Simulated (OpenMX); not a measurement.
# CdS (Greenockite) (P6_3mc) in OpenMX: further runs

Runs on CdS (Greenockite). Level: PBE. Tasks: band structure, single point, equation of state.

Everything below comes from runs of OpenMX 3.8.5. Logs are shortened: lines on timing, memory, paths and dates and some standing lists are left out, and cuts for length are marked.

**What was measured.**

From “Isotope dependence of band-gap energy”, 2008, arxiv:0807.2152, for a bulk crystal of CdS: band gap 2.5809 ± 0.0002 eV.

How close the calculation comes is told below.

**1. The crystal as given**

Symmetry: P6_3mc, No. 186, hexagonal system. The conventional cell has a = 4.150 Å, b = 4.150 Å, c = 6.737 Å, α = 90.00°, β = 90.00°, γ = 120.00°. Around Cd (site symmetry 3m) lie 4 S at 2.53 to 2.54 Å. Around S (site symmetry 3m) lie 4 Cd at 2.53 to 2.54 Å.

**2. Band structure, PBE**

CdS.dat reads:

```
System.CurrrentDirectory             ./
System.Name                          CdS
DATA.PATH                            ./DFT_DATA13
level.of.stdout                      1
level.of.fileout                     0
Species.Number                       2
<Definition.of.Atomic.Species
  Cd  Cd7.0-s3p2d1           Cd_PBE13
  S   S7.0-s2p2d1            S_PBE13
Definition.of.Atomic.Species>

Atoms.Number                         4
Atoms.SpeciesAndCoordinates.Unit     FRAC
<Atoms.SpeciesAndCoordinates
    1  Cd    0.6666666667    0.3333333333    0.5000000000   6.000  6.000
    2  Cd    0.3333333333    0.6666666667    0.0000000000   6.000  6.000
    3  S     0.6666666667    0.3333333333    0.8750000000   3.000  3.000
    4  S     0.3333333333    0.6666666667    0.3750000000   3.000  3.000
Atoms.SpeciesAndCoordinates>

Atoms.UnitVectors.Unit               Ang
<Atoms.UnitVectors
     4.1500000000    0.0000000000    0.0000000000
    -2.0750000000    3.5940054257    0.0000000000
     0.0000000000    0.0000000000    6.7370000000
Atoms.UnitVectors>

scf.XcType                           GGA-PBE
scf.SpinPolarization                 off
scf.ElectronicTemperature            580.226
scf.energycutoff                     500.0
scf.maxIter                          100
scf.EigenvalueSolver                 band
scf.Kgrid                            7 7 5
scf.Mixing.Type                      rmm-diisk
scf.Init.Mixing.Weight               0.05
scf.Min.Mixing.Weight                0.001
scf.Max.Mixing.Weight                0.3
scf.Mixing.History                   25
scf.Mixing.StartPulay                8
scf.criterion                        1.0e-8
scf.stress.tensor                    on
MD.Type                              nomd
Band.dispersion                      on
Band.Nkpath                          9
<Band.kpath
   17   0.000000  0.000000  0.000000    0.500000  0.000000  0.000000  G M
   10   0.500000  0.000000  0.000000    0.333333  0.333333  0.000000  M K
   20   0.333333  0.333333  0.000000    0.000000  0.000000  0.000000  K G
    9   0.000000  0.000000  0.000000    0.000000  0.000000  0.500000  G A
   17   0.000000  0.000000  0.500000    0.500000  0.000000  0.500000  A L
   10   0.500000  0.000000  0.500000    0.333333  0.333333  0.500000  L H
   20   0.333333  0.333333  0.500000    0.000000  0.000000  0.500000  H A
    9   0.500000  0.000000  0.500000    0.500000  0.000000  0.000000  L M
    9   0.333333  0.333333  0.000000    0.333333  0.333333  0.500000  K H
Band.kpath>
```

Potentials or basis: OpenMX 2013 PBE set, Cd7.0-s3p2d1, S7.0-s2p2d1, grid cutoff 500 Ry.

On the command line:

```
$ openmx CdS.dat -nt 1 > CdS.std
```

CdS.out:

```text
Required cutoff energy (Ryd) for 3D-grids = 500.0000
      Used cutoff energy (Ryd) for 3D-grids = 492.9775, 492.9775, 493.2351
  Num. of grids of a-, b-, and c-axes = 48, 48, 90

  Num.Grid1.    48
  Num.Grid2.    48
  Num.Grid3.    90

  Cell_Volume =    678.093965930882 (Bohr^3)
  GridVol     =      0.003270129080 (Bohr^3)
  Cell vectors (bohr) of the grid cell (gtv)
    gtv_a =  0.163382559429,  0.000000000000,  0.000000000000
    gtv_b = -0.081691279715,  0.141493447001,  0.000000000000
    gtv_c =  0.000000000000,  0.000000000000,  0.141456488723
    |gtv_a| =  0.163382559429
    |gtv_b| =  0.163382559429
    |gtv_c| =  0.141456488723

***********************************************************

***********************************************************
                  SCF history at MD= 1
***********************************************************

   SCF=   1  NormRD=  1.000000000000  Uele= -14.766150328962
   SCF=   2  NormRD=  1.560648200160  Uele= -14.810658911225
   SCF=   3  NormRD=  1.524445623036  Uele= -14.819867577861
   SCF=   4  NormRD=  0.805399468589  Uele= -15.010386076189
   SCF=   5  NormRD=  0.455406707834  Uele= -15.131529001441
   SCF=   6  NormRD=  0.282190289742  Uele= -15.208902105885
   SCF=   7  NormRD=  0.188927565488  Uele= -15.258506449327
   SCF=   8  NormRD=  0.132433512927  Uele= -15.290416169824
   SCF=   9  NormRD=  0.018471402235  Uele= -15.349085037258
   SCF=  10  NormRD=  0.001927678443  Uele= -15.349599154587
   SCF=  11  NormRD=  0.000302683903  Uele= -15.347742224471
   SCF=  12  NormRD=  0.000054555638  Uele= -15.347623790725
   SCF=  13  NormRD=  0.000004643299  Uele= -15.347616416264
   SCF=  14  NormRD=  0.000000383078  Uele= -15.347616982210
   SCF=  15  NormRD=  0.000000082044  Uele= -15.347617010051
   SCF=  16  NormRD=  0.000000033549  Uele= -15.347617010733

***********************************************************
        Total energy (Hartree) at MD = 1
***********************************************************

  Uele.        -15.347617010733

  Ukin.         85.925672366460
  UH0.       -1208.274591766502
  UH1.           0.031779618266
  Una.         -71.392062451227
  Unl.          -2.632875505182
  Uxc0.        -18.036012208676
  Uxc1.        -18.036012208676
  Ucore.      1104.671563685945
  Uhub.          0.000000000000
  Ucs.           0.000000000000
  Uzs.           0.000000000000
  Uzo.           0.000000000000
  Uef.           0.000000000000
  UvdW           0.000000000000
  Utot.       -127.742538469593

  Note:
[... 19 lines left out ...]
  (see also PRB 72, 045121(2005) for the energy contributions)

  Chemical potential (Hartree)      -0.172434421256

***********************************************************
           Eigenvalues (Hartree) of SCF KS-eq.
***********************************************************

   Chemical Potential (Hatree) =  -0.17243442125618
   Number of States            =  35.99999999999994
   Eigenvalues
              Up-spin           Down-spin

   kloop=0
   k1=  -0.42857 k2=  -0.42857 k3=  -0.40000

    1   -0.63220876508166  -0.63220876508166
    2   -0.63108979088168  -0.63108979088168
    3   -0.48497887586535  -0.48497887586535
    4   -0.48356689869086  -0.48356689869086
    5   -0.48342006751904  -0.48342006751904
    6   -0.48117973094563  -0.48117973094563
[... 16 lines left out ...]
   23    0.07755574966556   0.07755574966556
   24    0.09856981390788   0.09856981390788
   [... 30 higher levels ...]

   kloop=1
   k1=  -0.42857 k2=  -0.42857 k3=  -0.20000

    1   -0.63331044408041  -0.63331044408041
    2   -0.63038297168077  -0.63038297168077
    3   -0.48600761085533  -0.48600761085533
    4   -0.48492145076698  -0.48492145076698
    5   -0.48090587559284  -0.48090587559284
    6   -0.47950387940080  -0.47950387940080
[... 16 lines left out ...]
   23    0.07220059913191   0.07220059913191
   24    0.11193270028694   0.11193270028694
   [... 30 higher levels ...]

   [... 120 further k-points ...]

   kloop=122
   k1=   0.00000 k2=  -0.00000 k3=   0.00000

    1   -0.64880207668913  -0.64880207668913
    2   -0.63398139129422  -0.63398139129422
    3   -0.48984953457342  -0.48984953457342
    4   -0.48952684648927  -0.48952684648927
    5   -0.48916622901713  -0.48916622901713
    6   -0.48648703747312  -0.48648703747312
[... 16 lines left out ...]
   23    0.05619921442185   0.05619921442185
   24    0.08765847733985   0.08765847733985
   [... 30 higher levels ...]

***********************************************************
                   Mulliken populations
***********************************************************

  Total spin moment (muB)   0.000000000

                    Up spin      Down spin     Sum           Diff
      1   Cd      5.785925551  5.785925551  11.571851102   0.000000000
      2   Cd      5.785925551  5.785925551  11.571851102   0.000000000
      3    S      3.214074449  3.214074449   6.428148898   0.000000000
      4    S      3.214074449  3.214074449   6.428148898   0.000000000

 Sum of MulP: up   =    18.00000 down          =    18.00000
              total=    36.00000 ideal(neutral)=    36.00000

  Decomposed Mulliken populations

    1   Cd          Up spin      Down spin     Sum           Diff
            multiple
  s           0    0.418577416  0.418577416   0.837154833   0.000000000
   sum over m      0.418577416  0.418577416   0.837154833   0.000000000
  s           1   -0.000328019 -0.000328019  -0.000656037   0.000000000
   sum over m     -0.000328019 -0.000328019  -0.000656037   0.000000000
  s           2   -0.003429764 -0.003429764  -0.006859528   0.000000000
   sum over m     -0.003429764 -0.003429764  -0.006859528   0.000000000
   sum over m+mul  0.414819634  0.414819634   0.829639268   0.000000000
  px          0    0.134456205  0.134456205   0.268912410   0.000000000
  py          0    0.134550549  0.134550549   0.269101099   0.000000000
  pz          0    0.136724873  0.136724873   0.273449745   0.000000000
   sum over m      0.405731627  0.405731627   0.811463254   0.000000000
  px          1   -0.002918824 -0.002918824  -0.005837648   0.000000000
  py          1   -0.002896690 -0.002896690  -0.005793381   0.000000000
  pz          1   -0.003322487 -0.003322487  -0.006644974   0.000000000
   sum over m     -0.009138001 -0.009138001  -0.018276002   0.000000000
   sum over m+mul  0.396593626  0.396593626   0.793187251   0.000000000
  d3z^2-r^2   0    0.994015153  0.994015153   1.988030306   0.000000000
  dx^2-y^2    0    0.994915328  0.994915328   1.989830657   0.000000000
  dxy         0    0.994900379  0.994900379   1.989800759   0.000000000
  dxz         0    0.995342277  0.995342277   1.990684553   0.000000000
  dyz         0    0.995339154  0.995339154   1.990678307   0.000000000
   sum over m      4.974512291  4.974512291   9.949024583   0.000000000
   sum over m+mul  4.974512291  4.974512291   9.949024583   0.000000000

    2   Cd          Up spin      Down spin     Sum           Diff
            multiple
  s           0    0.418577416  0.418577416   0.837154833   0.000000000
   sum over m      0.418577416  0.418577416   0.837154833   0.000000000
  s           1   -0.000328019 -0.000328019  -0.000656037   0.000000000
   sum over m     -0.000328019 -0.000328019  -0.000656037   0.000000000
  s           2   -0.003429764 -0.003429764  -0.006859528   0.000000000
   sum over m     -0.003429764 -0.003429764  -0.006859528   0.000000000
   sum over m+mul  0.414819634  0.414819634   0.829639268   0.000000000
  px          0    0.134456205  0.134456205   0.268912410   0.000000000
  py          0    0.134550549  0.134550549   0.269101099   0.000000000
  pz          0    0.136724873  0.136724873   0.273449745   0.000000000
   sum over m      0.405731627  0.405731627   0.811463254   0.000000000
  px          1   -0.002918824 -0.002918824  -0.005837648   0.000000000
  py          1   -0.002896690 -0.002896690  -0.005793381   0.000000000
  pz          1   -0.003322487 -0.003322487  -0.006644974   0.000000000
   sum over m     -0.009138001 -0.009138001  -0.018276002   0.000000000
   sum over m+mul  0.396593626  0.396593626   0.793187251   0.000000000
  d3z^2-r^2   0    0.994015153  0.994015153   1.988030306   0.000000000
  dx^2-y^2    0    0.994915328  0.994915328   1.989830657   0.000000000
  dxy         0    0.994900379  0.994900379   1.989800759   0.000000000
  dxz         0    0.995342277  0.995342277   1.990684553   0.000000000
  dyz         0    0.995339154  0.995339154   1.990678307   0.000000000
   sum over m      4.974512291  4.974512291   9.949024583   0.000000000
   sum over m+mul  4.974512291  4.974512291   9.949024583   0.000000000

    3    S          Up spin      Down spin     Sum           Diff
            multiple
  s           0    0.916407477  0.916407477   1.832814954   0.000000000
   sum over m      0.916407477  0.916407477   1.832814954   0.000000000
  s           1    0.000103842  0.000103842   0.000207683   0.000000000
   sum over m      0.000103842  0.000103842   0.000207683   0.000000000
   sum over m+mul  0.916511318  0.916511318   1.833022637   0.000000000
  px          0    0.759996868  0.759996868   1.519993736   0.000000000
  py          0    0.759966942  0.759966942   1.519933884   0.000000000
  pz          0    0.757384206  0.757384206   1.514768412   0.000000000
   sum over m      2.277348016  2.277348016   4.554696032   0.000000000
  px          1   -0.007010080 -0.007010080  -0.014020160   0.000000000
  py          1   -0.006997609 -0.006997609  -0.013995218   0.000000000
  pz          1   -0.009288945 -0.009288945  -0.018577890   0.000000000
   sum over m     -0.023296634 -0.023296634  -0.046593269   0.000000000
   sum over m+mul  2.254051382  2.254051382   4.508102764   0.000000000
  d3z^2-r^2   0    0.010824462  0.010824462   0.021648924   0.000000000
  dx^2-y^2    0    0.008786202  0.008786202   0.017572403   0.000000000
  dxy         0    0.008785375  0.008785375   0.017570750   0.000000000
  dxz         0    0.007559763  0.007559763   0.015119525   0.000000000
  dyz         0    0.007555948  0.007555948   0.015111896   0.000000000
   sum over m      0.043511749  0.043511749   0.087023498   0.000000000
   sum over m+mul  0.043511749  0.043511749   0.087023498   0.000000000

    4    S          Up spin      Down spin     Sum           Diff
            multiple
  s           0    0.916407477  0.916407477   1.832814954   0.000000000
   sum over m      0.916407477  0.916407477   1.832814954   0.000000000
  s           1    0.000103842  0.000103842   0.000207683   0.000000000
   sum over m      0.000103842  0.000103842   0.000207683   0.000000000
   sum over m+mul  0.916511318  0.916511318   1.833022637   0.000000000
  px          0    0.759996868  0.759996868   1.519993737   0.000000000
  py          0    0.759966942  0.759966942   1.519933884   0.000000000
  pz          0    0.757384206  0.757384206   1.514768412   0.000000000
   sum over m      2.277348016  2.277348016   4.554696032   0.000000000
  px          1   -0.007010080 -0.007010080  -0.014020160   0.000000000
  py          1   -0.006997609 -0.006997609  -0.013995218   0.000000000
  pz          1   -0.009288945 -0.009288945  -0.018577890   0.000000000
   sum over m     -0.023296634 -0.023296634  -0.046593269   0.000000000
   sum over m+mul  2.254051382  2.254051382   4.508102764   0.000000000
  d3z^2-r^2   0    0.010824462  0.010824462   0.021648924   0.000000000
  dx^2-y^2    0    0.008786202  0.008786202   0.017572403   0.000000000
  dxy         0    0.008785375  0.008785375   0.017570750   0.000000000
  dxz         0    0.007559763  0.007559763   0.015119525   0.000000000
  dyz         0    0.007555948  0.007555948   0.015111896   0.000000000
   sum over m      0.043511749  0.043511749   0.087023498   0.000000000
   sum over m+mul  0.043511749  0.043511749   0.087023498   0.000000000

***********************************************************
       xyz-coordinates (Ang) and forces (Hartree/Bohr)
***********************************************************

<coordinates.forces
  4
    1    Cd     2.07500   1.19800   3.36850   0.000133957230 -0.000114193544 -0.001472523717
    2    Cd    -0.00000   2.39600   0.00000  -0.000133956942  0.000114193419 -0.001472523716
    3     S     2.07500   1.19800   5.89488   0.000130351961 -0.000112114670  0.001455809723
    4     S    -0.00000   2.39600   2.52637  -0.000130352249  0.000112114796  0.001455809723
coordinates.forces>

***********************************************************
       Fractional coordinates of the final structure
***********************************************************

     1     Cd     0.66666666670000   0.33333333330000   0.50000000000000
     2     Cd     0.33333333330000   0.66666666670000   0.00000000000000
     3      S     0.66666666670000   0.33333333330000   0.87500000000000
     4      S     0.33333333330000   0.66666666670000   0.37500000000000
```

It took 1.9 min on 1 thread of Intel Xeon Platinum 8488C (Sapphire Rapids), shared host; peak memory 1.1 GiB.

Results:

```
Free energy             : -3476.0516 eV
Pressure                : 2.3 GPa
Largest force           : 0.076 eV/Å
Band gap on the k mesh  : 1.28 eV, direct
Band gap along the path : 1.28 eV, direct
Mulliken charges        : Cd +0.43; S -0.43 e
```

Forces on the atoms (eV/Å):
```
Cd   0.007 -0.006 -0.076
Cd  -0.007  0.006 -0.076
S    0.007 -0.006  0.075
S   -0.007  0.006  0.075
```

Levels at the corners of the path, in eV from the valence-band top:
```tsv
point	band 16	band 17	band 18	band 19	band 20	band 21
Γ	-0.05	0.00	0.00	1.28	2.86	6.57
M	-1.91	-1.32	-0.76	3.88	4.27	5.52
K	-1.89	-1.89	-1.64	5.13	5.13	5.58
Γ	-0.05	0.00	0.00	1.28	2.86	6.57
A	-0.41	-0.41	-0.41	2.93	2.93	6.40
L	-1.37	-1.35	-1.35	3.71	3.71	5.92
H	-2.44	-1.15	-1.15	4.55	4.55	6.76
A|L	-0.41	-0.41	-0.41	2.93	2.93	6.40
M|K	-1.91	-1.32	-0.76	3.88	4.27	5.52
H	-2.44	-1.15	-1.15	4.55	4.55	6.76
```

Caveat: Mulliken charges move with the basis; the basis of atomic orbitals isn't converged, which shifts pressures, moduli and gaps.

**3. Single point, PBE, 25.12 Å³/atom**

Changes to CdS.dat since step 2:

```diff
@@ -41,16 +41,2 @@
 scf.criterion                        1.0e-8
-scf.stress.tensor                    on
 MD.Type                              nomd
-Band.dispersion                      on
-Band.Nkpath                          9
-<Band.kpath
-   17   0.000000  0.000000  0.000000    0.500000  0.000000  0.000000  G M
-   10   0.500000  0.000000  0.000000    0.333333  0.333333  0.000000  M K
-   20   0.333333  0.333333  0.000000    0.000000  0.000000  0.000000  K G
-    9   0.000000  0.000000  0.000000    0.000000  0.000000  0.500000  G A
-   17   0.000000  0.000000  0.500000    0.500000  0.000000  0.500000  A L
-   10   0.500000  0.000000  0.500000    0.333333  0.333333  0.500000  L H
-   20   0.333333  0.333333  0.500000    0.000000  0.000000  0.500000  H A
-    9   0.500000  0.000000  0.500000    0.500000  0.000000  0.000000  L M
-    9   0.333333  0.333333  0.000000    0.333333  0.333333  0.500000  K H
-Band.kpath>
```

Potentials or basis: OpenMX 2013 PBE set, Cd7.0-s3p2d1, S7.0-s2p2d1, fixed grid of 48 × 48 × 90 points.

On the command line:

```
$ openmx CdS.dat -nt 1 > CdS.std
```

It took 1.7 min on 1 thread of Intel Xeon Platinum 8488C (Sapphire Rapids), shared host; peak memory 1.1 GiB.

The run converged. Its results:

```
Free energy            : -3476.0516 eV
Largest force          : 0.076 eV/Å
Band gap on the k mesh : 1.28 eV, direct
Mulliken charges       : Cd +0.43; S -0.43 e
```

Caveat: Mulliken charges move with the basis; the basis of atomic orbitals isn't converged, which shifts pressures, moduli and gaps.

**4. Single point, PBE, 24.62 Å³/atom (volume scaled by 0.98)**

Changes to CdS.dat since step 3:

```diff
@@ -22,5 +22,5 @@
 <Atoms.UnitVectors
-     4.1500000000    0.0000000000    0.0000000000
-    -2.0750000000    3.5940054257    0.0000000000
-     0.0000000000    0.0000000000    6.7370000000
+     4.1221468118    0.0000000000    0.0000000000
+    -2.0610734059    3.5698838571    0.0000000000
+     0.0000000000    0.0000000000    6.6917838725
 Atoms.UnitVectors>
@@ -30,3 +30,2 @@
 scf.ElectronicTemperature            580.226
-scf.energycutoff                     500.0
 scf.maxIter                          100
@@ -42 +41,3 @@
 MD.Type                              nomd
+scf.Ngrid                            48 48 90
+scf.energycutoff                     500.0
```

On the command line:

```
$ openmx CdS.dat -nt 1 > CdS.std
```

Wall time 1.8 min (1 thread of Intel Xeon Platinum 8488C (Sapphire Rapids), shared host); peak memory 1.1 GiB.

Results (log left out):

| Item | Value |
| --- | --- |
| Free energy | -3476.0140 eV |
| Largest force | 0.081 eV/Å |
| Band gap on the k mesh | 1.35 eV, direct |
| Mulliken charges | Cd +0.43; S -0.43 e |

Caveat: Mulliken charges move with the basis; the basis of atomic orbitals isn't converged, which shifts pressures, moduli and gaps.

**5. Single point, PBE, 25.62 Å³/atom (volume scaled by 1.02)**

Changes to CdS.dat since step 4:

```diff
@@ -22,5 +22,5 @@
 <Atoms.UnitVectors
-     4.1221468118    0.0000000000    0.0000000000
-    -2.0610734059    3.5698838571    0.0000000000
-     0.0000000000    0.0000000000    6.6917838725
+     4.1774842447    0.0000000000    0.0000000000
+    -2.0887421223    3.6178074798    0.0000000000
+     0.0000000000    0.0000000000    6.7816171943
 Atoms.UnitVectors>
```

On the command line:

```
$ openmx CdS.dat -nt 1 > CdS.std
```

It took 1.9 min on 1 thread of Intel Xeon Platinum 8488C (Sapphire Rapids), shared host; peak memory 1.1 GiB.

The run converged. Its results:

- Free energy: -3476.0720 eV
- Largest force: 0.072 eV/Å
- Band gap on the k mesh: 1.22 eV, direct
- Mulliken charges: Cd +0.43; S -0.43 e

Caveat: Mulliken charges move with the basis; the basis of atomic orbitals isn't converged, which shifts pressures, moduli and gaps.

[end of part 1 of 2]
